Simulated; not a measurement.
## BaAlGeH: what changed settings do

The reference input for the program (plane-wave DFT with PAW):

```yaml
crystal:
  lattice:
    - [4.3448392139, 0.0, 0.0]
    - [-2.172419607, 3.7627411346, 0.0]
    - [0.0, 0.0, 5.21606]
  atoms:
    - { symbol: Ba, position: [0.0, 0.0, 0.0] }
    - { symbol: Al, position: [0.6666666667, 0.3333333333, 0.5395] }
    - { symbol: Ge, position: [0.3333333333, 0.6666666667, 0.4551] }
    - { symbol: H, position: [0.6666666667, 0.3333333333, 0.8703] }
basis:
  ecutwfc: 420
kpoints:
  mp_grid: { grid: [6, 6, 4] }
hamiltonian:
  xc: pbe
scf:
  occupations: { method: gaussian, width: 0.1 }
output:
  forces: true
  stress: true
  eigenvalues: true
```

Command:

```bash
dft run input.yaml --threads 1 --pin off --max-ram 1331MiB --backend cpu --events-out ev --progress --plain --runs-dir out
```

The run converges in 7 SCF iterations on 24 irreducible k-points: pressure 0.90 GPa, largest force 0.083 eV/Å, gap on the sampled k-points 0.85 eV.

Settings here are deliberately varied, not converged. Each trial's input is given as a difference from the reference's; energies are extrapolated to zero smearing where there is one, and pressure is positive in compression. Charged cells sit in a uniform background, and their pressures hang on that convention.

Problem. Trial 1:

```diff
 scf:
-  occupations: { method: gaussian, width: 0.1 }
+  occupations: { method: fermi_dirac }
+  convergence: { dr2_threshold: "1e-7 eV" }
```

What happens?

Solution. The run converges in 7 SCF iterations on 24 irreducible k-points: energy 0.12 meV per atom above the reference, pressure 0.91 GPa, largest force 0.083 eV/Å. It warns that the SCF threshold is loose for the stress.

Problem. Trial 2:

```diff
-basis:
-  ecutwfc: 420
+basis: {}
 kpoints:
-  mp_grid: { grid: [6, 6, 4] }
+  mp_grid: { grid: [3, 3, 1] }
 hamiltonian:
+  dispersion: d3bj
 scf:
+  mixing: { beta: 0.12, ndim: 1, preconditioner: kerker_dos }
+  max_iter: 77
```

What does the program give?

Solution. The run converges in 58 SCF iterations on 3 irreducible k-points: pressure -2.10 GPa, largest force 0.180 eV/Å, gap on the sampled k-points 1.55 eV.

Problem. Trial 3:

```diff
 kpoints:
-  mp_grid: { grid: [6, 6, 4] }
+  mp_grid: { kspacing: 0.67 }
```

What does the program give?

Solution. The run converges in 6 SCF iterations on 6 irreducible k-points: energy 56.2 meV per atom above the reference, pressure 0.76 GPa, largest force 0.093 eV/Å, gap on the sampled k-points 1.20 eV.

Problem. Trial 4:

```diff
 basis:
-  ecutwfc: 420
+  ecutwfc: "38 Ry"
+  ecutrho_ratio: 10
 kpoints:
-  mp_grid: { grid: [6, 6, 4] }
+  mp_grid: { kspacing: 1.2 }
 hamiltonian:
-  xc: pbe
+  xc: pbesol
 scf:
+  eigensolver: { kind: davidson, full_accuracy: true }
+  max_iter: 30
+  convergence: { dr2_threshold: "1e-5 eV" }
+  self_checks: high
```

What does the program give?

Solution. The run converges in 6 SCF iterations on 4 irreducible k-points: pressure -1.50 GPa, largest force 0.643 eV/Å, gap on the sampled k-points 0.74 eV. It warns that the SCF threshold is loose for the forces; that the SCF threshold is loose for the stress.

Problem. Trial 5:

```diff
 basis:
-  ecutwfc: 420
+  ecutwfc: 250
 scf:
+  convergence: { dr2_threshold: "1e-8 eV" }
```

What happens?

Solution. The run converges in 7 SCF iterations on 24 irreducible k-points: energy 377 meV per atom above the reference, pressure 1.25 GPa (unreliable at so low a cutoff), largest force 0.158 eV/Å (unreliable too), gap on the sampled k-points 0.85 eV. It warns that the cutoff lies under the recommended one, 420 eV for these potentials; that the SCF threshold is loose for the stress.

Problem. Trial 6:

```diff
 crystal:
+  symmetry: { detect: true }
 basis:
+  ecutrho_ratio: 3
 kpoints:
-  mp_grid: { grid: [6, 6, 4] }
+  mp_grid: { grid: [3, 3, 1] }
 hamiltonian:
-  xc: pbe
+  xc: revpbe
```

How does this run end?

Solution. The run converges in 7 SCF iterations on 3 irreducible k-points: pressure 0.94 GPa, largest force 0.188 eV/Å, gap on the sampled k-points 1.62 eV. It warns that the density cutoff lies under the recommended one. Forces of revPBE on these PAW sets can be off by 10 %.

Problem. Trial 7:

```diff
-basis:
-  ecutwfc: 420
+basis: {}
 kpoints:
-  mp_grid: { grid: [6, 6, 4] }
+  mp_grid: { grid: [3, 3, 1] }
 hamiltonian:
+  dispersion: rvv10
 scf:
-  occupations: { method: gaussian, width: 0.1 }
+  occupations: { method: fixed, width: 0.1 }
+  max_iter: 100
```

What happens?

Solution. The program refuses the input:

```text
Error: inconsistent input (hamiltonian.dispersion, hamiltonian.xc): `dispersion: rvv10` has no transferable b for PBE exchange — Sabatini et al. (2013) fitted b=6.3 to rPW86, and the PBE refits of Peng & Perdew (2017) are task-dependent (b=6.6 S22 / b=10.0 layered). Use `xc: {exchange: rpw86 …
```

Next try, with these keys changed back:

```diff
 hamiltonian:
-  dispersion: rvv10
```

The run converges in 7 SCF iterations on 3 irreducible k-points: energy 155 meV per atom above the reference, pressure -0.27 GPa, largest force 0.182 eV/Å, gap on the sampled k-points 1.55 eV. It warns that the smearing width isn't read.

Problem. Trial 8:

```diff
+total_charge: -2
 scf:
+  max_iter: 40
```

How does this run end?

Solution. The run converges in 9 SCF iterations on 24 irreducible k-points: pressure -14.62 GPa (with the neutralising background of the charged cell), largest force 1.021 eV/Å, no gap.

Wall-clock times with 4 atoms in the input, where recorded: revPBE single point, 2.2 s; PBE single point (6 runs), 2.6 to 16 s each; PBEsol single point, 6.7 s; PBE+D3(BJ) single point, 6.9 s. They ran on one thread (processor not recorded). The times give a sense of scale, and aren't a controlled comparison. The program was a development build.
